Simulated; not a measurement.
## Trends among crystals of one structure type (F-43m)

All 4 crystals share space group F-43m (No. 216) and the same kinds of sites, 2 atoms in the primitive cell. They are database entries and needn't be the stable phases. The set is a selection: crystals with unstable modes on a coarse mesh or in a metal were left out. Cells are relaxed by PAW under the functional.

Quantity: harmonic phonons by finite displacements (no LO-TO term; negative means unstable), on a 2×2×2 q mesh. Level: PBEsol, all-electron LAPW, scalar-relativistic.

| crystal | cell (conventional) | k mesh | smearing (eV) | highest mode (cm⁻¹) | lowest at L (cm⁻¹) | lowest at X (cm⁻¹) | highest at Γ (cm⁻¹) |
| --- | --- | --- | --- | --- | --- | --- | --- |
| InBi | a = 6.722 Å | 10×10×10 | 0.08 | ? | ? | ? | ? |
| AlN | a = 4.377 Å | 8×8×8 | none | 716 | 222 | 331 | 649 |
| GaN | a = 4.498 Å | 8×8×8 | none | 678 | 134 | 188 | 537 |
| HfN | a = 4.868 Å | 12×12×12 | 0.05 | 608 | 97.2 | 121 | 477 |

**Question.** What did the calculation give for InBi?

**Answer.** highest mode = 141 cm⁻¹, lowest at L = 21.6 cm⁻¹, lowest at X = 19.1 cm⁻¹, highest at Γ = 139 cm⁻¹.

Keep in mind: responses of metals move with mesh and smearing (InBi, HfN); no spin-orbit coupling on heavy atoms (InBi, HfN); a very soft zone-boundary mode, near an instability or sensitive to the mesh (InBi); this zinc-blende form is metastable at ambient conditions (AlN, GaN).

Timing: 4 of the runs behind this (PBEsol phonon) took 4.4 to 53 min of wall time each, on 2 threads of various Arm Neoverse and Intel Xeon processors. Launch command of the longest: `dft run input.yaml --threads 2 --pin off --max-ram 6144MiB --backend cpu --events-out ev --progress --plain --runs-dir out`. The hosts were shared, and the program was a development build.
